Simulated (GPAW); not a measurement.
NaBi:

```
Bi Na
1.0
     3.40520    0.00000    0.00000
     0.00000    3.40520    0.00000
     0.00000    0.00000    4.86714
Bi Na
1 1
Direct
  0.00000 0.00000 0.00000
  0.50000 0.50000 0.50000
```

The cell is a database's computed one.

Base run:

```yaml
Program: GPAW 26.7.0
Functional: PBE
Potentials_or_basis: PAW data sets generated in the run's folder for this functional
Cutoff: 800 eV
Basis: pw
k_mesh: 6 × 6 × 4
Occupations: fermi-dirac, width 0.05 eV
Spin: no spin polarisation
```

Its results: pressure 0.9 GPa.

Task: The run is repeated on the same cell with these changes: functional from PBE to LDA; band points from 60 to 100. What comes out?

Result: Pressure -1.9 GPa.

Cost: of two timed runs behind this, the shorter took 68 s of wall time and the longer 98 s, on one thread of Intel Xeon Platinum 8259CL (Skylake/Cascade Lake). Shared hosts.
